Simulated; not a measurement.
CuCl2:

```
Cu Cl
1.0
    -2.25486    2.25486    6.85990
     2.25486   -2.25486    6.85990
     2.25486    2.25486   -6.85990
Cu Cl
1 2
Direct
  0.00000 0.00000 0.00000
  0.00000 0.50000 0.50000
  0.50000 0.00000 0.50000
```

Measurements of this composition are mostly on another form, of space group No. 12.

Below is the output of the program for this cell. Logs are shortened: lines on timing, memory, paths and dates and some standing lists are left out, and cuts for length are marked.

```text
Warning: RAYON_NUM_THREADS=2 ignored (pool sized by the plan → 2); use --threads N
basis.fft_grid_basis auto: the FFT boxes are laid along the combinations [[1, 0, 1], [0, 1, 1], [0, 0, 1]] of the cell's own vectors, 4.510, 4.510 and 7.565 Å long. The dense box has 36×36×60 points. Along the cell's own vectors, as sized, it would have 60×60×60, 2.78 times as many. Of the 16 symmetry operations that the crystal satisfies within crystal.symmetry.tolerance (time reversal apart; of a slab, those that keep its plane) the dense box along the cell's own vectors carries 16, and the one as laid loses 12 of those. basis.fft_grid_basis: typed keeps the cell's own vectors: state it where this run's energies or levels are differenced outside the engine with another run's, or held beside a run that keeps those vectors.
Cu: projections on atomic orbitals take those of the free atom [Ne] 3s2 3p6 3d10 4s1, of charge +0.00 (hamiltonian.pseudopotentials.projection_atoms); the dataset's partial waves leave at most 2.0e-6 of an orbital's norm unspanned inside its sphere
Cl: projections on atomic orbitals take those of the free atom [Ne] 3s2 3p5, of charge +0.00 (hamiltonian.pseudopotentials.projection_atoms); the dataset's partial waves leave at most 2.1e-7 of an orbital's norm unspanned inside its sphere
Engine: dft, aarch64-unknown-linux-gnu
Pseudopotentials: kind: paw
Pseudopotential: Cu, paw, valence charge 19, recommended cutoff 500 eV (meta_gga), Cu.paw
Pseudopotential: Cl, paw, valence charge 7, recommended cutoff 500 eV (meta_gga), Cl.paw
Functional definition: r2SCAN
  parameter k0 = 0.174
  parameter k1 = 0.065
  parameter a1 = 4.9479
  exchange = r2scan_x(k0 = k0, k1 = k1, a1 = a1)
  correlation = r2scan_c
Crystal: 3 atoms, lattice volume = 139.514 Å³
Basis set: ecut = 500 eV, 3509 PW (Γ), FFT grids on a1+a3, a2+a3, a3, exchange–correlation on 144×144×240 points (64 copies of the dense FFT grid, shifted against one another)
Bands: 21, of which v1, the nominal top of the filled ones, is band 17 counted from 1 (16 counted from 0)
Symmetry: 16 space group operations
Space group: I4/mmm (ITA 139), of the structure as read, at distance tolerance 5.2e-5 Å
k-points: 59 of 512
Non-local potential: Cu, projectors of the file, l = 0: 3, l = 1: 2, l = 2: 3, l = 3: 1
Non-local potential: Cl, projectors of the file, l = 0: 2, l = 1: 2, l = 2: 2
PAW form: soft (Blöchl's): semilocal exchange-correlation on the pseudo side does not see the compensation charge
[... 75 lines left out ...]
  E_hubbard    = 0.962967  (on-site DFT+U / exact-exchange correction)
  E_vhub       = -36.997393  (the Hubbard potential's part of the band-sum identity)
  E_paw        = -3023.472477  (= ΣΔE_a)
  E_vpaw       = -504.626710  (= ΣTr[D̂ρ^β])
  E_aug_tail   = 0.000209  (compensation charges beyond the density's cutoff)
  E_vtau       = 22.829302  (kinetic-family band-sum trace: ∫τ·v_τ [+ j·A + Jᵃ·Aᵃ] dr)
  E_ewald      = -1320.136390
  E_core_change = -0.573922  (= ΣΔE_core)
  E_smearing   = -0.007218  (= −TS)
  E_closure    = 0.000000  (closes the sum)
  Σ components = -8798.366337   (vs F -8798.366337, Δ=0.00e0)
--- Forces (eV/Å), atoms counted from 1 ---
  atom   1  Cu     0.00000000     0.00000000     0.00000000
  atom   2  Cl    -0.00000000     0.00000000     0.00000000
  atom   3  Cl    -0.00000000     0.00000000     0.00000000
  max |Σ_I F_I| component: 2.28e-29 eV/Å
--- Stress (GPa, compression-positive) ---
        0.004101      -0.000000       0.000000
       -0.000000       0.004101       0.000000
        0.000000       0.000000      -0.010344
  P = ⅓ Tr σ = -0.0007 GPa (-0.007 kbar)
--- Band table (eV; the first three rows and the last of 59) ---
  k-point 0: bands = ["-116.1899", "-72.1591", "-72.1591", "-71.8613", "-17.5743", "-16.5573", "-6.9816", "-6.6425", "-6.6425", "-6.3094", "-6.0501", "-6.0501", "-5.3698", "-4.6590", "-3.3576", "-3.0337", "-3.0337", "1.8326", "4.2648", "6.4879", "7.3489"]
  k-point 1: bands = ["-116.1899", "-72.1592", "-72.1592", "-71.8613", "-17.4746", "-16.5971", "-7.1071", "-6.7389", "-6.7050", "-6.6881", "-6.6265", "-5.8216", "-4.5695", "-4.4664", "-3.4225", "-3.3517", "-2.8141", "2.4501", "4.5425", "6.0516", "7.7828"]
  k-point 2: bands = ["-116.1899", "-72.1592", "-72.1592", "-71.8613", "-17.2174", "-16.6875", "-7.5968", "-7.2668", "-7.2311", "-6.8227", "-6.7956", "-5.6791", "-4.0073", "-3.9851", "-3.3883", "-3.3374", "-2.2005", "3.7963", "5.0653", "5.3965", "7.5224"]
  k-point 58: bands = ["-116.1899", "-72.1591", "-72.1591", "-71.8613", "-17.5739", "-16.5574", "-6.9816", "-6.6423", "-6.6423", "-6.3072", "-6.0504", "-6.0504", "-5.3696", "-4.6739", "-3.3552", "-3.0337", "-3.0337", "1.9222", "4.5644", "5.7559", "8.1433"]
Occupation matrices written to <dir>
--- Relaxed structure (3 steps of the walk, 3 accepted, 1 SCFs on fresh bases) ---
  F+E_penalty+E_count = -8798.36633678 eV   max|allowed force component| = 1.923e-29 eV/Å   (the final SCF, on the basis selected at the relaxed cell)
  cell:  # Å, volume = 140.3622 Å³
    - [-2.2629297955248333, 2.2629297955248333, 6.852485334930166]
    - [2.2629297955248333, -2.2629297955248333, 6.852485334930166]
    - [2.2629297955248333, 2.2629297955248333, -6.852485334930166]
  atoms:
    - { symbol: Cu, position: [-6.983463892300973e-38, -5.0947790229045855e-37, -5.793125412060208e-37] }
    - { symbol: Cl, position: [5.022423121620734e-36, 0.5, 0.5] }
    - { symbol: Cl, position: [0.5, 6.127580860621208e-36, 0.5] }
```

Q: What input gives this log?

A: Relaxation of cell and atoms with r2SCAN+U, no spin polarisation. The files as run (others can give the same):

input.yaml
```yaml
crystal:
  lattice:
    - [-2.254859, 2.254859, 6.859903]
    - [2.254859, -2.254859, 6.859903]
    - [2.254859, 2.254859, -6.859903]
  atoms:
    - { symbol: Cu, position: [0.0, 0.0, 0.0] }
    - { symbol: Cl, position: [0.0, 0.5, 0.5] }
    - { symbol: Cl, position: [0.5, 0.0, 0.5] }
hamiltonian:
  xc: r2scan
  pseudopotentials: { kind: paw }
  hubbard: { sites: [{ species: Cu, l: d, u_eff: 8.0 }] }
kpoints:
  mp_grid: { grid: [8, 8, 8] }
scf:
  occupations: { method: fermi_dirac, width: 0.05 }
output:
  forces: true
  stress: true
  eigenvalues: true
relax:
  f_tol: 0.01
  max_steps: 40
  cell: { stress_tol: 0.05 }
```

Potentials or basis: built-in PAW.
The run is started by
```sh
$ dft run input.yaml --threads 2 --pin off --max-ram 5632MiB --backend cpu --events-out ev --progress --plain --runs-dir out
```

Caveat: the plane-wave basis is chosen anew once the cell has moved, so the energies of steps on either side of that aren't comparable; an odd number of electrons without spin polarisation forces a metal; a magnetic or distorted state may lie lower; the run has no spin polarisation; U without spin polarisation on a metal has little footing; the PAW data sets come from PBE, with cores solved anew for the run's functional, which leaves a small shift of forces and pressure.

Cost: the r2SCAN+U cell relaxation behind this (3 atoms in its input) took 57 s of wall time on 2 threads of Arm Neoverse V1, with a peak memory of 0.95 GiB. The host was shared, and the program was a development build.
